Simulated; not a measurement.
SnAs: rigid cleavage

The calculation used an electronic-structure code, DFT PBEsol, scalar-relativistic, plane waves, PAW. Settings: plane waves to 420 eV, k-mesh 17×17×6 (Γ-centred), Gaussian smearing 0.15 eV. No spin polarisation. Energies are free energies at this smearing, counted from the undisturbed cell; pressure is positive in compression.

Zero of the scan (relaxed at this level; it needn't be the usual structure):

```
Sn As
1.0
     2.85649   -2.85649    0.00000
     2.85649    0.00000   -2.85649
     5.71298    5.71298    5.71298
Sn As
3 3
Direct
  0.33333 0.33333 0.58332
  0.66667 0.66667 0.24998
  0.00000 0.00000 0.91665
  0.66667 0.66667 0.74998
  0.00000 0.00000 0.41665
  0.33333 0.33333 0.08332
```

The cut lies on the cell's a–b face, a (1 1 1) plane (indices in the standard cell, whose axes needn't be the Cartesian ones shown) of area 14.13 Å², between layers 1.65 Å apart. Vector c is lengthened by d along the normal with the atoms' Cartesian places fixed: one unrelaxed cut a cell. The cell is metallic on the mesh throughout.

```
d (Å) energy (J/m²)
-0.30           0.22
 0.00           0.00
 0.25           0.11
 0.50           0.35
 1.00           0.87
 1.50           1.25
 2.00           1.49
 3.00           1.68
 6.00           1.74
```

Task: Predict the traction dE/dd (GPa) at each point.

Result:
```
d (Å) traction dE/dd (GPa)
-0.30                 -15.4
 0.00                   0.0
 0.25                   7.7
 0.50                  10.8
 1.00                   9.3
 1.50                   6.0
 2.00                   3.4
 3.00                   0.9
 6.00                   0.0
```

Cost: 9 runs of about 19 core-minutes in all, on Arm Neoverse V2 (shared hosts).